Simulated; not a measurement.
## WO$_{3}$: opening a crack plane

WO$_{3}$, P4/nmm, a = 5.315 Å, c = 3.933 Å. This isn't the usual stable structure of the compound. The program: PBEsol, PAW, 420 eV, Γ-centred 6×8×3 mesh on 16 atoms, Gaussian smearing 0.05 eV; no spin polarisation. One cut on (100) per cell of 16 atoms is opened rigidly by x, between planes of O+W and O that stand 1.33 Å apart; y is the energy per area (20.902 Å², 1 eV/Å² = 16.02 J/m²).

| x (Å) | y (J/m²) |
| --- | --- |
| 0.00 | 0.000 |
| 0.25 | 0.557 |
| 0.50 | 1.730 |
| 0.75 | 2.988 |
| 1.00 | 4.078 |
| 1.50 | ? |
| 2.00 | 6.314 |
| 3.00 | 6.938 |
| 4.50 | 7.219 |
| 6.00 | 7.332 |

Q: Fit the universal binding curve y = W[1 − (1 + x/l) e^(−x/l)] to the other rows, give the peak stress, and predict the missing value.

A: Least squares gives W = 7.21 J/m² and l = 0.535 Å. The stress dy/dx peaks at x = l with W/(e l) = 49.6 GPa, for rigid faces. At x = 1.50: x/l = 2.804, y = 5.549 J/m². The run gave 5.543 J/m², so the fit is 0.006 J/m² too high, within the rms miss on the fitted rows (0.069 J/m²).

Spin–orbit coupling is left out, which can shift energies with elements as heavy as these.

Cost: 11 runs of about 27 core-minutes in all, on Arm Neoverse V1 (shared hosts).